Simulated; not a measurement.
Ta on a Nb site in LiNbO3

The calculation used an electronic-structure code, DFT PBE, scalar-relativistic, plane waves, PAW. (420 eV cutoff, 2×2×2 k-mesh, shifted by half a step, Gaussian smearing of 0.01 eV, collinear spin in charge +1, -1 alone)

Host crystal, relaxed:

```
Li Nb O
1.0
     2.62270    1.51422    4.81705
    -2.62270    1.51422    4.81705
     0.00000   -3.02844    4.81705
Li Nb O
2 2 6
Direct
  0.64289 0.64289 0.64289
  0.35711 0.35711 0.35711
  0.85578 0.85578 0.85578
  0.14422 0.14422 0.14422
  0.04408 0.43744 0.78672
  0.78672 0.04408 0.43744
  0.43744 0.78672 0.04408
  0.95592 0.56256 0.21328
  0.21328 0.95592 0.56256
  0.56256 0.21328 0.95592
```

Supercell of 40 atoms, rows in host cell vectors: -1 1 -1; 1 -1 -1; -1 -1 1. Atoms relax at the host's cell, keeping the symmetry that the supercell leaves at the site. The cell is small, so energies carry finite-size errors of tenths of an eV. The host's Kohn–Sham gap is 3.96 eV.

Spin-orbit coupling is left out, which matters for the bands and energies of heavy elements.

Defect: Ta on a Nb site, charge +1.

Command:

```bash
dft run input.yaml --threads 4 --pin off --max-ram 10240MiB --backend cpu --events-out ev --progress --plain --runs-dir out
```

The input:

```yaml
crystal:
  lattice:
    - [-5.2454048473, 3.0284359006, -4.8170482752]
    - [5.2454048473, 3.0284359006, -4.8170482752]
    - [0.0, -6.0568718012, -4.8170482752]
  atoms:
    - { symbol: Li, position: [0.8592244398, 0.3592244398, 0.8592244398] }
    - { symbol: Li, position: [0.3575719545, 0.860043115, 0.8552831929] }
    - { symbol: Li, position: [0.8552831929, 0.8575719545, 0.360043115] }
    - { symbol: Li, position: [0.360043115, 0.3552831929, 0.3575719545] }
    - { symbol: Li, position: [0.1428963836, 0.6428963836, 0.1428963836] }
    - { symbol: Li, position: [0.6421306692, 0.1426979381, 0.1461511518] }
    - { symbol: Li, position: [0.1461511518, 0.1421306692, 0.6426979381] }
    - { symbol: Li, position: [0.6426979381, 0.6461511518, 0.6421306692] }
    - { symbol: Ta, position: [0.6464507783, 0.1464507783, 0.6464507783], spin: 0.143 }
    - { symbol: Nb, position: [0.1448038529, 0.6437938447, 0.643868148] }
    - { symbol: Nb, position: [0.643868148, 0.6448038529, 0.1437938447] }
    - { symbol: Nb, position: [0.1437938447, 0.143868148, 0.1448038529] }
    - { symbol: Nb, position: [0.3556998848, 0.8556998848, 0.3556998848] }
    - { symbol: Nb, position: [0.85450527, 0.356045938, 0.3547181565] }
    - { symbol: Nb, position: [0.3547181565, 0.35450527, 0.856045938] }
    - { symbol: Nb, position: [0.856045938, 0.8547181565, 0.85450527] }
    - { symbol: O, position: [0.0836726058, 0.387531967, 0.2591456923] }
    - { symbol: O, position: [0.5844693348, 0.8878359416, 0.2589442743] }
    - { symbol: O, position: [0.0849772129, 0.8875070689, 0.7592076914] }
    - { symbol: O, position: [0.5845900104, 0.3871396689, 0.7587599638], spin: 0.143 }
    - { symbol: O, position: [0.887531967, 0.7591456923, 0.0836726058] }
    - { symbol: O, position: [0.3875070689, 0.2592076914, 0.0849772129] }
    - { symbol: O, position: [0.8871396689, 0.2587599638, 0.5845900104], spin: 0.143 }
    - { symbol: O, position: [0.3878359416, 0.7589442743, 0.5844693348] }
    - { symbol: O, position: [0.2591456923, 0.5836726058, 0.887531967] }
    - { symbol: O, position: [0.7587599638, 0.0845900104, 0.8871396689], spin: 0.143 }
    - { symbol: O, position: [0.2589442743, 0.0844693348, 0.3878359416] }
    - { symbol: O, position: [0.7592076914, 0.5849772129, 0.3875070689] }
    - { symbol: O, position: [0.9156227041, 0.6117510109, 0.7409696692] }
    - { symbol: O, position: [0.4144852934, 0.1121450218, 0.740172485], spin: 0.143 }
    - { symbol: O, position: [0.9150658934, 0.1115072828, 0.2403953062] }
    - { symbol: O, position: [0.4153444421, 0.612161966, 0.240712775] }
    - { symbol: O, position: [0.1117510109, 0.2409696692, 0.9156227041] }
    - { symbol: O, position: [0.6115072828, 0.7403953062, 0.9150658934] }
    - { symbol: O, position: [0.112161966, 0.740712775, 0.4153444421] }
    - { symbol: O, position: [0.6121450218, 0.240172485, 0.4144852934], spin: 0.143 }
    - { symbol: O, position: [0.7409696692, 0.4156227041, 0.1117510109] }
    - { symbol: O, position: [0.240712775, 0.9153444421, 0.112161966] }
    - { symbol: O, position: [0.740172485, 0.9144852934, 0.6121450218], spin: 0.143 }
    - { symbol: O, position: [0.2403953062, 0.4150658934, 0.6115072828] }
  host:
    lattice:
      - [2.6227024236, 1.5142179503, 4.8170482752]
      - [-2.6227024236, 1.5142179503, 4.8170482752]
      - [0.0, -3.0284359006, 4.8170482752]
    atoms:
      - { symbol: Li, position: [0.6428904829, 0.6428904829, 0.6428904829] }
      - { symbol: Li, position: [0.3571095171, 0.3571095171, 0.3571095171] }
      - { symbol: Nb, position: [0.8557844103, 0.8557844103, 0.8557844103] }
      - { symbol: Nb, position: [0.1442155897, 0.1442155897, 0.1442155897] }
      - { symbol: O, position: [0.0440767698, 0.4374448822, 0.7867164503] }
      - { symbol: O, position: [0.7867164503, 0.0440767698, 0.4374448822] }
      - { symbol: O, position: [0.4374448822, 0.7867164503, 0.0440767698] }
      - { symbol: O, position: [0.9559232302, 0.5625551178, 0.2132835497] }
      - { symbol: O, position: [0.2132835497, 0.9559232302, 0.5625551178] }
      - { symbol: O, position: [0.5625551178, 0.2132835497, 0.9559232302] }
total_charge: 1
basis:
  ecutwfc: 420
  xc_grid: 2
kpoints:
  mp_grid: { grid: [2, 2, 2], shift: [0.5, 0.5, 0.5] }
hamiltonian:
  xc: pbe
scf:
  occupations: { method: gaussian, width: 0.01 }
output:
  forces: true
  stress: false
  eigenvalues: true
  populations: true
  charged_corrections:
    defect_position: [0.64421559, 0.14421559, 0.64421559]
    epsilon: [[31.6846, 0.0, 0.0], [0.0, 31.6846, 0.0], [0.0, 0.0, 12.9625]]
  write_density: true
  write_potential: true
  elf: true
  volumetric_format: npy
magnetization:
  spin_polarized: true
relax:
  adjacent_minimum: "off"
  f_tol: 0.025
  max_steps: 45
```

From the output:

```
Warning: RAYON_NUM_THREADS=4 ignored (pool sized by the plan → 4); use --threads N
Crystal: 40 atoms, lattice volume = 459.124 Å³
Basis set: ecut = 420 eV, 8927 PW (Γ), exchange–correlation on 108×108×108 points (8 copies of the dense FFT grid, shifted against one another)
Bands: 177, of which v1, the nominal top of the filled ones, is band 136 counted from 1 (135 counted from 0)
Symmetry: 3 space group operations
Space group: R3 (ITA 146), of the structure as read, at distance tolerance 7.7e-5 Å
k-points: 2 of 8 (time reversal used)
relax step   1: F+E_penalty+E_count = -57103.85916740 eV  Δ(F+E_penalty+E_count) = +0.000e0 eV  max|allowed force component| = 1.443e-1 eV/Å  Δτ_max = 0.0000 Å
relax step   2: F+E_penalty+E_count = -57103.86272667 eV  Δ(F+E_penalty+E_count) = -3.559e-3 eV  max|allowed force component| = 8.447e-2 eV/Å  Δτ_max = 0.0070 Å
relax step   3: F+E_penalty+E_count = -57103.86358984 eV  Δ(F+E_penalty+E_count) = -8.632e-4 eV  max|allowed force component| = 3.939e-2 eV/Å  Δτ_max = 0.0028 Å
relax step   4: F+E_penalty+E_count = -57103.86406919 eV  Δ(F+E_penalty+E_count) = -4.793e-4 eV  max|allowed force component| = 1.031e-2 eV/Å  Δτ_max = 0.0036 Å
SCF converged after 9 iterations
Free energy (F): -57103.864069 eV
E sigma→0 (E₀):  -57103.863412 eV
Fermi energy:    6.064504 eV
```

The relaxation gained 0.00 eV in 4 steps. The run took 110 s on 4 threads of Arm Neoverse V1 (shared host), peak memory 1.8 GiB.